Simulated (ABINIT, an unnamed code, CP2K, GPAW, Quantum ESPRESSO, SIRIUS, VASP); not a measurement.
# One calculation of Ta2N, 7 ways

```
CELL_PARAMETERS angstrom
3.11286 0.00000 0.00000
-1.55643 2.69582 0.00000
0.00000 0.00000 4.86984
ATOMIC_POSITIONS crystal
Ta 0.33333 0.66667 0.25471
Ta 0.66667 0.33333 0.74529
N 0.00000 0.00000 0.00000
```

The cell comes from a database or a generator and needn't be the stable form of this composition.

Alike in all runs: task single point; functional PBE; k mesh 10 × 10 × 6; occupations fermi-dirac, width 0.05 eV; no spin polarisation; no spin-orbit coupling. Pressure is positive in compression and, in plane waves, holds the error of the finite cutoff.

```tsv
program and potentials	plane-wave cutoff (eV)	notes	pressure (GPa)
SIRIUS, PseudoDojo 0.4.1 PBE standard (scalar relativistic)	1152	10.33 valence electrons an atom on average	-1.35
GPAW, GPAW PAW data sets (gpaw-data 1.2.1)	800	10.33 valence electrons an atom on average	-1.07
Quantum ESPRESSO, SSSP 1.3 efficiency PBE	816	10.33 valence electrons an atom on average	-1.52
VASP, PBE PAW files N, Ta_pv, 520 eV	520	9 valence electrons an atom on average	-0.85
ABINIT, JTH PAW PBE v2.0	707	10.33 valence electrons an atom on average	-1.41
unnamed code, all-electron LAPW, scalar-relativistic	-	-	-1.17
CP2K, POTENTIAL_UZH Ta GTH-PBE-q13, N GTH-PBE-q5; TZVP-MOLOPT-PBE-GTH basis	-	atomic basis; 10.33 valence electrons an atom on average	-3.55
```

Force on atom 1 (Ta), eV/Å:

```tsv
program and potentials	x	y	z
GPAW, GPAW PAW data sets (gpaw-data 1.2.1)	0.000	0.000	0.028
VASP, PBE PAW files N, Ta_pv, 520 eV	0.000	0.000	0.027
CP2K, POTENTIAL_UZH Ta GTH-PBE-q13, N GTH-PBE-q5; TZVP-MOLOPT-PBE-GTH basis	0.000	0.000	-0.119
```

The pressure spans -3.55 (CP2K, POTENTIAL_UZH Ta GTH-PBE-q13, N GTH-PBE-q5; TZVP-MOLOPT-PBE-GTH basis) to -0.85 GPa (VASP, PBE PAW files N, Ta_pv, 520 eV), with all-electron results at -1.17. Rows in atomic bases carry the error of their basis and grid, which can be large.

The functional is the same throughout but for its coding, so the spread measures potentials, basis and numerics; runs on potential files found faulty are left out.

Every run gives a negative pressure, so the cell is slightly stretched for PBE and would contract on relaxation. The contraction is probably small, because Ta 5d–N 2p covalency and Ta–Ta metallic bonding make such nitrides stiff, and a modest stress then corresponds to little volume strain. The plane-wave results lie on both sides of the all-electron value. VASP, with the fewest valence electrons, is the least tensile, yet Quantum ESPRESSO lies slightly further from the all-electron result, so the size of the valence space alone doesn't order the deviations.

CP2K stands apart in the internal coordinate too. GPAW and VASP push the first Ta weakly away from the nitrogen plane, at 0.028 and 0.027 eV/Å, whereas CP2K pulls it towards that plane with -0.119 eV/Å. Relaxation would thus start in opposite directions, with either the Gaussian basis or the GTH potentials as a possible cause. A single scalar pressure doesn't show how the contraction would divide between the layer plane and the stacking axis.

How long it took:

|  | SIRIUS | GPAW | Quantum ESPRESSO | VASP | ABINIT | unnamed code | CP2K |
| --- | --- | --- | --- | --- | --- | --- | --- |
| wall time | - | - | - | - | - | 30 s | - |
| run on | 1 thread | 1 thread | 1 thread | 1 core | 1 thread | 2 threads | 1 thread |
| processor | Arm Neoverse V1 | Arm Neoverse V2 | Arm Neoverse V2 | AMD EPYC 9R45 (Zen 5) | Arm Neoverse V1 | Intel Xeon Platinum 8375C (Ice Lake) | Arm Neoverse V1 |
| launch command | several commands | `OMP_NUM_THREADS=1 python run.py` | `OMP_NUM_THREADS=1 pw.x -in pw.in > pw.out` | `mpirun -np 1 vasp_std > vasp.out` | `abinit run.abi > log 2>&1` | `dft run input.yaml --threads 2 --pin off --max-ram 5120MiB --backend cpu --events-out ev --progress --plain --runs-dir out` | `OMP_NUM_THREADS=1 cp2k.psmp -i ta2n_scf.inp -o ta2n_scf.out` |

Time is that of a single run on a shared host, so it is rough. A run may also have computed things that aren't shown. The unnamed code was a development build. The version of Quantum ESPRESSO was 7.5.
